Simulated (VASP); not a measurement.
# CdO (P6_3mc) in VASP: further runs, part 2 of 3

VASP 6.6.1. The steps go on from the part before.

### Step 3. Phonons, PBE

File POSCAR:

```
CdO
1.0
    3.6438946123      0.0000000000      0.0000000000
   -1.8219473062      3.1557053030      0.0000000000
    0.0000000000      0.0000000000      5.7284941100
Cd O
2 2
Direct
    0.3333333333      0.6666666667      0.9986615200
    0.6666666667      0.3333333333      0.4986615200
    0.3333333333      0.6666666667      0.3862384800
    0.6666666667      0.3333333333      0.8862384800
```

File INCAR.step1:

```
ALGO     = Normal         # electronic algorithm
EDIFF    = 1E-8           # SCF threshold, eV
EDIFFG   = -0.002         # ionic threshold
ENCUT    = 600            # plane-wave cutoff, eV
GGA      = PE             # functional
IBRION   = 2              # ionic algorithm
ISIF     = 3              # what is computed and relaxed
ISMEAR   = 0              # smearing method
LASPH    = True           # aspherical terms in the spheres
LCHARG   = False          # write CHGCAR
LREAL    = False          # projectors in reciprocal space
LWAVE    = False          # write WAVECAR
NELM     = 100            # most SCF steps
NSW      = 40             # ionic steps
PREC     = Accurate       # precision mode
SIGMA    = 0.02           # smearing width, eV
```

File INCAR.step2:

```
ALGO     = Normal         # electronic algorithm
EDIFF    = 1E-8           # SCF threshold, eV
ENCUT    = 600            # plane-wave cutoff, eV
GGA      = PE             # functional
IBRION   = 8              # ionic algorithm
ISIF     = 2              # what is computed and relaxed
ISMEAR   = 0              # smearing method
LASPH    = True           # aspherical terms in the spheres
LCHARG   = False          # write CHGCAR
LREAL    = False          # projectors in reciprocal space
LWAVE    = False          # write WAVECAR
NELM     = 100            # most SCF steps
NSW      = 1              # ionic steps
PREC     = Accurate       # precision mode
SIGMA    = 0.02           # smearing width, eV
```

File KPOINTS:

```
k-points
0
Gamma
  6 6 4
```

Potentials or basis: VASP PAW PBE potentials, release 64 (Cd, O).

Launch:

```
$ cat potpaw_PBE.64/Cd/POTCAR potpaw_PBE.64/O/POTCAR > POTCAR
$ cp INCAR.step1 INCAR
$ mpirun -np 1 vasp_std > vasp.out
$ cp CONTCAR POSCAR
$ cp INCAR.step2 INCAR
$ mpirun -np 1 vasp_std > vasp.out
```

OUTCAR:

```text
EDIFF = 1E-8
   ENCUT = 600
   GGA = PE
   IBRION = 8
   ISIF = 2
   ISMEAR = 0
   LASPH = True
   LREAL = False
   NELM = 100
   NSW = 1
   PREC = Accurate

 ion  position               nearest neighbor table
   1  0.333  0.667  1.000-   4 2.23   4 2.23   4 2.23   3 2.24   2 3.60   2 3.60   2 3.60   2 3.60
                             2 3.60   2 3.60
   2  0.667  0.333  0.500-   3 2.23   3 2.23   3 2.23   4 2.24   1 3.60   1 3.60   1 3.60   1 3.60
                             1 3.60   1 3.60
   3  0.333  0.667  0.385-   2 2.23   2 2.23   2 2.23   1 2.24
   4  0.667  0.333  0.885-   1 2.23   1 2.23   1 2.23   2 2.24

  LATTYP: Found a hexagonal cell.
 ALAT       =     3.6814270015
 C/A-ratio  =     1.5804033231

  Lattice vectors:

 A1 = (   3.6814270015,  -0.0000000000,   0.0000000000)
 A2 = (  -1.8407135008,   3.1882093055,   0.0000000000)
 A3 = (   0.0000000000,   0.0000000000,   5.8181394671)

Analysis of symmetry for initial positions (statically):
=====================================================================
 Subroutine PRICEL returns:
 Original cell was already a primitive cell.

 Routine SETGRP: Setting up the symmetry group for a
 hexagonal supercell.

 Subroutine GETGRP returns: Found 12 space group operations
 (whereof  6 operations were pure point group operations)
 out of a pool of 24 trial point group operations.

The static configuration has the point symmetry C_3v.
 The point group associated with its full space group is C_6v.

Analysis of symmetry for dynamics (positions and initial velocities):
=====================================================================
 Subroutine PRICEL returns:
 Original cell was already a primitive cell.

 Routine SETGRP: Setting up the symmetry group for a
 hexagonal supercell.

 Subroutine GETGRP returns: Found 12 space group operations
 (whereof  6 operations were pure point group operations)
 out of a pool of 24 trial point group operations.

The dynamic configuration has the point symmetry C_3v.
 The point group associated with its full space group is C_6v.

 Subroutine INISYM returns: Found 12 space group operations
 (whereof  6 operations are pure point group operations),
 and found     1 'primitive' translations

[... 685 lines left out ...]
  in kB       -0.2781333     -0.2781333     -0.3378206      0.0000000      0.0000000      0.0000000
  external PRESSURE =      -0.2980291 kB  Pullay stress =       0.0000000 kB

 VOLUME and BASIS-vectors are now :
 -----------------------------------------------------------------------------
  energy-cutoff  :      600.00
  volume of cell :       68.29
      direct lattice vectors                 reciprocal lattice vectors
     3.681427001 -0.000000000  0.000000000     0.271633798  0.156827847  0.000000000
    -1.840713501  3.188209306  0.000000000     0.000000000  0.313655693  0.000000000
     0.000000000  0.000000000  5.818139467     0.000000000  0.000000000  0.171876251

 POSITION                                       TOTAL-FORCE (eV/Angst)
 -----------------------------------------------------------------------------------
     -0.00000      2.12547      5.81539        -0.000000      0.000000      0.000273
      1.84071      1.06274      2.90632         0.000000     -0.000000      0.000273
     -0.00000      2.12547      2.24215        -0.000000      0.000000     -0.000273
      1.84071      1.06274      5.15122         0.000000     -0.000000     -0.000273
 -----------------------------------------------------------------------------------
    total drift:                               -0.000000      0.000000     -0.000862

  FREE ENERGIE OF THE ION-ELECTRON SYSTEM (eV)
  ---------------------------------------------------
  free  energy   TOTEN  =       -15.4376859850 eV

  energy  without entropy=      -15.4375292638  energy(sigma->0) =      -15.43760762

[... ionic steps 2 to 9 ...]

--------------------------------------- Ionic step       10  -------------------------------------------

------------------------ aborting loop because EDIFF is reached ----------------------------------------

[... ionic steps 11 to 11 ...]

--------------------------------------- Ionic step       12  -------------------------------------------

 Free energy of the ion-electron system (eV)
  ---------------------------------------------------
  ---------------------------------------------------
  free energy    TOTEN  =        -0.37652539 eV

  energy without entropy =       -0.37652539

------------------------ aborting loop because EDIFF is reached ----------------------------------------

 INTERNAL STRAIN TENSOR  FOR ION    3  DIRECTION 3   (eV/Angst):
 -----------------------------------------------------------------------------
     3.57584 -0.00000  0.00000
    -0.00000  3.57584 -0.00000
    -0.00000 -0.00000 -8.09403

 INTERNAL STRAIN TENSOR FOR ION    4 for displacements in x,y,z  (eV/Angst):
          X           Y           Z          XY          YZ          ZX
  --------------------------------------------------------------------------------
  x    -0.00000     0.00000     0.00000     6.98132    -0.00000     3.57437
  y     6.98132    -6.98132     0.00000     0.00000     3.82849    -0.00000
  z     3.57584     3.57584    -8.09403    -0.00000     0.00000    -0.00000

 SECOND DERIVATIVES (NOT SYMMETRIZED)
 ------------------------------------
               1X          1Y          1Z          2X          2Y          2Z          3X          3Y          3Z          4X          4Y          4Z
  1X    -5.825585    0.000000   -0.000000    0.322979   -0.000000    0.000000   -0.058962    0.000000   -0.000000    5.561569   -0.000000    0.000000
  1Y     0.000000   -5.825585   -0.000000   -0.000000    0.322979    0.000000    0.000000   -0.058962   -0.000000   -0.000000    5.561569    0.000000
  1Z     0.000000    0.000000   -7.933075    0.000000    0.000000    3.450972    0.000000    0.000000    3.584820    0.000000   -0.000000    0.897283
  2X     0.322979   -0.000000   -0.000000   -5.825585    0.000000    0.000000    5.561569   -0.000000   -0.000000   -0.058962    0.000000    0.000000
  2Y    -0.000000    0.322979   -0.000000    0.000000   -5.825585    0.000000   -0.000000    5.561569   -0.000000    0.000000   -0.058962    0.000000
  2Z     0.000000    0.000000    3.450972   -0.000000    0.000000   -7.933075   -0.000000    0.000000    0.897283   -0.000000   -0.000000    3.584820
  3X    -0.062545    0.000000   -0.000000    5.558095   -0.000000   -0.000000   -6.092982    0.000000    0.000000    0.597432   -0.000000   -0.000000
  3Y     0.000000   -0.062545   -0.000000   -0.000000    5.558095   -0.000000    0.000000   -6.092982    0.000000   -0.000000    0.597432    0.000000
  3Z     0.000000   -0.000000    3.615688    0.000000   -0.000000    0.896869   -0.000000   -0.000000   -7.417397    0.000000   -0.000000    2.904840
  4X     5.558095   -0.000000    0.000000   -0.062545    0.000000    0.000000    0.597432   -0.000000    0.000000   -6.092982    0.000000   -0.000000
  4Y    -0.000000    5.558095    0.000000    0.000000   -0.062545    0.000000   -0.000000    0.597432   -0.000000    0.000000   -6.092982    0.000000
  4Z     0.000000   -0.000000    0.896869   -0.000000    0.000000    3.615688    0.000000    0.000000    2.904840    0.000000    0.000000   -7.417397

 Eigenvectors and eigenvalues of the dynamical matrix
 ----------------------------------------------------

   1 f  =   12.628284 THz    79.345848 2PiTHz  421.234211 cm-1    52.226362 meV
             X         Y         Z           dx          dy          dz
     -0.000000  2.125473  5.815392     0.000000    0.000000    0.081222
      1.840714  1.062736  2.906322    -0.000000   -0.000000   -0.081222
     -0.000000  2.125473  2.242150     0.000000    0.000000   -0.702427
      1.840714  1.062736  5.151219    -0.000000   -0.000000    0.702427
[... 71 lines left out ...]
  12 f/i=    0.009893 THz     0.062162 2PiTHz    0.330008 cm-1     0.040916 meV
             X         Y         Z           dx          dy          dz
     -0.000000  2.125473  5.815392    -0.000000   -0.000000   -0.661867
      1.840714  1.062736  2.906322    -0.000000   -0.000000   -0.661867
     -0.000000  2.125473  2.242150    -0.000000   -0.000000   -0.248862
      1.840714  1.062736  5.151219    -0.000000   -0.000000   -0.248862

--------------------------------------------------------------------------------------------------------

 ELASTIC MODULI CONTR FROM IONIC RELAXATION (kBar)
 Direction    XX          YY          ZZ          XY          YZ          ZX
 --------------------------------------------------------------------------------
 XX        -487.1402    220.2034    302.5607      0.0000      0.0000     -0.0000
 YY         220.2034   -487.1402    302.5607      0.0000     -0.0000      0.0000
 ZZ         302.5607    302.5607   -685.8773     -0.0000     -0.0000     -0.0000
 XY           0.0000      0.0000     -0.0000   -353.6718     -0.0000      0.0000
 YZ           0.0000     -0.0000     -0.0000     -0.0000   -124.2200      0.0000
 ZX           0.0000     -0.0000     -0.0000      0.0000      0.0000   -110.5499
 --------------------------------------------------------------------------------
```

It took 6.3 min on 1 thread of Intel Xeon 6975P-C (Granite Rapids), shared host; peak memory 0.5 GiB.

Results:

```
Relaxed volume                                          : 17.07 Å³/atom
Relaxed cell                                            : a = 3.681 Å, b = 3.681 Å, c = 5.818 Å, α = 90.00°, β = 90.00°, γ = 120.00°
Space group after relaxing (to 0.05 Å)                  : P6_3mc (No. 186)
Highest phonon frequency at Γ, LO-TO splitting left out : 421 cm⁻¹
```

The path:
```csv
step,energy change (eV),largest force (eV/Å),pressure (GPa),volume (Å³)
1,0.0000,0.0098,3.58,65.87
2,-0.0200,0.0095,-1.52,69.44
3,-0.0257,0.0032,0.00,68.25
4,-0.0257,0.0035,-0.06,68.30
5,-0.0257,0.0078,0.02,68.24
6,-0.0257,0.0088,0.04,68.23
7,-0.0258,0.0094,0.03,68.24
8,-0.0258,0.0108,-0.02,68.29
9,-0.0258,0.0138,-0.11,68.38
10,-0.0258,0.0118,-0.05,68.32
11,-0.0258,0.0087,-0.04,68.31
12,-0.0259,0.0045,-0.02,68.30
13,-0.0259,0.0041,0.02,68.28
14,-0.0259,0.0002,0.00,68.29
```

Final structure:
```yaml
crystal:
  lattice:
    - [3.68143, 0.00000, 0.00000]
    - [-1.84071, 3.18821, 0.00000]
    - [0.00000, 0.00000, 5.81814]
  atoms:
    - { symbol: Cd, position: [0.33333, 0.66667, 0.99953] }
    - { symbol: Cd, position: [0.66667, 0.33333, 0.49953] }
    - { symbol: O, position: [0.33333, 0.66667, 0.38537] }
    - { symbol: O, position: [0.66667, 0.33333, 0.88537] }
```

Phonon frequencies in cm⁻¹ (negative: imaginary):
```tsv
q point	frequencies
(0.000, 0.000, 0.000)	0 0 0 56 56 160 296 327 327 354 354 421
```

(Part 2 of 3 ends here.)
